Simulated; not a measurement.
The system is NiSe (Sederholmite).

```
CELL_PARAMETERS angstrom
3.66130 0.00000 0.00000
-1.83065 3.17078 0.00000
0.00000 0.00000 5.35620
ATOMIC_POSITIONS crystal
Se 0.66667 0.33333 0.75000
Se 0.33333 0.66667 0.25000
Ni 0.00000 0.00000 0.50000
Ni 0.00000 0.00000 0.00000
```

```yaml
Program: an electronic-structure code
Task: relaxation of cell and atoms
Functional: revPBE
Dispersion: D4
Potentials_or_basis: built-in PAW
Cutoff: "420 eV (not typed: the program's choice for these potentials)"
k_mesh: 8 × 8 × 5
Occupations: fermi-dirac, width 0.05 eV
Spin: collinear spin, ferromagnetic start
Starting_moments: "[0.0, 0.0, 1.0, 1.0] μB"
```

At the start: volume 15.55 Å³/atom.

Where does the relaxation end?

It ends after 5 steps and the volume is 14.90 Å³/atom (-4.1 %); space group P6_3/mmc (No. 194, to 0.05 Å); moment 0.00 μB per cell.

The path:
| step | energy change (eV) | largest force (eV/Å) | volume (Å³) |
| --- | --- | --- | --- |
| 1 | 0.0000 | 0.0000 | 62.18 |
| 2 | -0.0462 | 0.0000 | 59.99 |
| 3 | -0.0476 | 0.0000 | 59.59 |
| 4 | -0.0476 | 0.0000 | 59.61 |
| 5 | -0.0467 | 0.0000 | 59.61 |

Final structure:
```
Se Ni
1.0
     3.62677    0.00000    0.00000
    -1.81339    3.14088    0.00000
     0.00000    0.00000    5.23322
Se Ni
2 2
Cartesian
  1.8134 1.0470 3.9249
  0.0000 2.0939 1.3083
  0.0000 0.0000 2.6166
  0.0000 0.0000 0.0000
```

Caveat: the plane-wave basis is chosen anew once the cell has moved, so the energies of steps on either side of that aren't comparable; the PAW data sets come from PBE, with cores solved anew for the run's functional, which leaves a small shift of forces and pressure; the starting moments weren't kept.

The revPBE+D4 cell relaxation behind this (4 atoms in its input) took 16 s (wall time) on 2 threads of Intel Xeon 6975P-C (Granite Rapids), with a peak memory of 0.48 GiB. Command: `dft run input.yaml --threads 2 --pin off --max-ram 5632MiB --backend cpu --events-out ev --progress --plain --runs-dir out`. The host was shared, and the program was a development build.
